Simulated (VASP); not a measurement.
Crystal: TaS2.

```
Ta S
1.0
     3.33852    0.00000    0.00000
    -1.66926    2.89124    0.00000
     0.00000    0.00000   12.55107
Ta S
2 4
Cartesian
  0.0000 0.0000 9.4133
  0.0000 0.0000 3.1378
  0.0000 1.9275 4.6874
  1.6693 0.9637 10.9630
  1.6693 0.9637 7.8637
  0.0000 1.9275 1.5881
```

The cell is a database's computed one.

| Property | Result |
| --- | --- |
| Program | VASP 6.6.1 |
| Task | single point |
| Functional | PBE |
| Potentials or basis | VASP PAW PBE potentials, release 64 (Ta_pv, S) |
| Cutoff | 520 eV |
| k mesh | 9 × 9 × 3 |
| Occupations | fermi-dirac, width 0.05 eV |
| Spin | no spin polarisation |

On this cell: pressure 1.4 GPa; largest force 0.200 eV/Å; band gap on the k mesh none (metal or under the smearing width).

The same run follows on a disturbed copy (atoms moved at random, drawn with an rms of 0.05 Å):

```
Ta S
1.0
     3.33852    0.00000    0.00000
    -1.66926    2.89124    0.00000
     0.00000    0.00000   12.55107
Ta S
2 4
Direct
  0.98191 0.98664 0.75168
  0.00020 0.00754 0.24924
  0.32466 0.66887 0.37447
  0.69341 0.35555 0.87053
  0.66326 0.33103 0.62551
  0.32071 0.64904 0.12586
```

What does the disturbed cell give?

The energy (extrapolated to zero smearing) moves by +21.2 meV/atom; pressure 1.9 GPa; largest force 1.796 eV/Å; band gap on the k mesh none (metal or under the smearing width).

Forces in eV/Å, atoms in the order of the input:
```
Ta   0.903  1.048 -1.147
Ta  -0.148 -0.613  0.321
S    0.133  0.117 -0.134
S   -0.605 -0.791  1.111
S   -0.304 -0.257  0.058
S    0.021  0.496 -0.211
```

Stress tensor (GPa, compression positive):
```
 0.35 -0.74 -0.28
-0.74  2.14 -1.76
-0.28 -1.76  3.23
```

Caveats: this functional lacks dispersion, which binds the layers, so the pressure and a relaxed spacing across them are unreliable (some runs).

Of two timed runs behind this (PBE single point; inputs of 6 atoms), the shorter needed 1.9 min of wall time and the longer 7.6 min, on one MPI rank of Intel Xeon Platinum 8488C (Sapphire Rapids). Launch command: `mpirun -np 1 vasp_std > vasp.out`. The hosts were shared with other jobs.
